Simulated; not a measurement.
Density of states of CdHgTe$_{2}$ (R3m, a = 4.695 Å, b = 4.695 Å, c = 22.957 Å, α = 90.00°, β = 90.00°, γ = 120.00°), in states per eV and primitive cell, averaged over bins of 0.5 eV. Method: DFT PBE, scalar-relativistic, plane waves, PAW.

Settings: cutoff 420 eV, Γ-centred mesh 12×12×12 on the computed 4-atom cell, Gaussian smearing of 0.10 eV; no spin polarisation.

The cell is relaxed at this level. The states (both spins) are summed by tetrahedra on a 18×18×18 mesh at the self-consistent density. Energies are bin centres; the table starts no lower than −8 eV and ends at 6 eV, or lower where the solved bands end.

The gap is zero at this level, with almost no states at the Fermi level.

```csv
E − E_F (eV),total,Te 5p,Hg 5d,Hg 6s,Cd 5s,Cd 4d
-7.80,2.56,0.04,0.06,0.02,0.01,2.23
-7.30,0.00,0.00,0.00,0.00,0.00,0.00
-6.80,7.86,0.49,7.24,0.04,0.02,0.02
-6.30,12.14,0.26,11.47,0.07,0.04,0.07
-5.80,0.00,0.00,0.00,0.00,0.00,0.00
-5.30,0.00,0.00,0.00,0.00,0.00,0.00
-4.80,2.40,1.10,0.08,1.00,0.10,0.02
-4.30,2.17,1.12,0.08,0.38,0.45,0.02
-3.80,1.73,0.92,0.06,0.14,0.44,0.02
-3.30,0.70,0.36,0.03,0.05,0.16,0.01
-2.80,0.49,0.26,0.03,0.04,0.10,0.01
-2.30,3.50,3.05,0.10,0.05,0.07,0.04
-1.80,4.71,4.18,0.12,0.05,0.05,0.05
-1.30,4.39,3.91,0.14,0.03,0.03,0.06
-0.80,3.02,2.70,0.12,0.01,0.01,0.04
-0.30,0.88,0.79,0.04,0.00,0.00,0.01
0.20,0.02,0.01,0.00,0.00,0.00,0.00
0.70,0.11,0.05,0.00,0.03,0.01,0.00
1.20,0.76,0.32,0.00,0.24,0.08,0.00
1.70,1.64,0.71,0.01,0.51,0.18,0.00
2.20,2.20,0.96,0.01,0.61,0.28,0.00
2.70,2.58,0.83,0.01,0.11,0.84,0.00
3.20,1.78,0.38,0.00,0.05,0.39,0.00
3.70,1.38,0.07,0.00,0.02,0.04,0.00
4.20,2.30,0.13,0.00,0.03,0.06,0.00
4.70,3.76,0.17,0.00,0.02,0.05,0.00
5.20,4.30,0.15,0.00,0.02,0.03,0.00
5.70,3.57,0.12,0.00,0.01,0.03,0.00
```

The columns after the total are the main Löwdin projections on the occupied valence shells of the potentials; 1 other is left out. The rest of the total lies in those, in shells that are empty in the free atom, which aren't projected, and between the atoms.

Spin-orbit coupling is left out, which matters for the bands of heavy elements.

Whether CdHgTe2 exists in this form wasn't checked.

Run times: 4 timed runs behind this needed 10 s to 6 min of wall time each, on one thread of AMD EPYC 7R13 (Zen 3), where recorded. Among them: PBE single point, 6 min. Launch command of the longest: `dft run input.yaml --threads 1 --pin off --max-ram 2560MiB --backend cpu --events-out ev --progress --plain --runs-dir out`. Some hosts were shared, and the program was a development build.
